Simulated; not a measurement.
What DFT gives for ScCuS2

```yaml
crystal:
  lattice:
    - [1.87926, 3.25498, 0.00000]
    - [-1.87926, 3.25498, 0.00000]
    - [0.00000, 0.00000, 6.13921]
  atoms:
    - { symbol: S, position: [0.33330, 0.33340, 0.77600] }
    - { symbol: S, position: [0.66670, 0.66660, 0.25420] }
    - { symbol: Cu, position: [0.33330, 0.33340, 0.41260] }
    - { symbol: Sc, position: [0.00000, 0.00000, 0.00000] }
```

Single point with r2SCAN, no spin polarisation. Cutoff 500 eV, PAW datasets, 8×8×4 Γ-centred k mesh, fermi-dirac filling (width 0.0154 eV).

Forces: The largest is on Cu3: 0.31 eV/Å, components (0.00, 0.00, -0.31). It makes 180° with the line to a nearest neighbour, S1 at 2.23 Å, pointing away from it.
Charges: Bader charges in e: Sc +1.85, Cu +0.56, S -1.23 to -1.19. In the mean Sc gives up most and S takes most.
Band edges: Within 0.7 eV of the edges, the states project mainly on Cu d (52 %) and S p (39 %) below the gap and on Sc d (81 %) above it.
Electronic structure: The gap is 1.12 eV, indirect (the least direct gap found is 1.77 eV).

Origin: a database entry at a rescaled volume.

Run time: the run behind this (4 atoms in its input) took 95 s (wall time) on one thread (processor not recorded). The program was a development build.
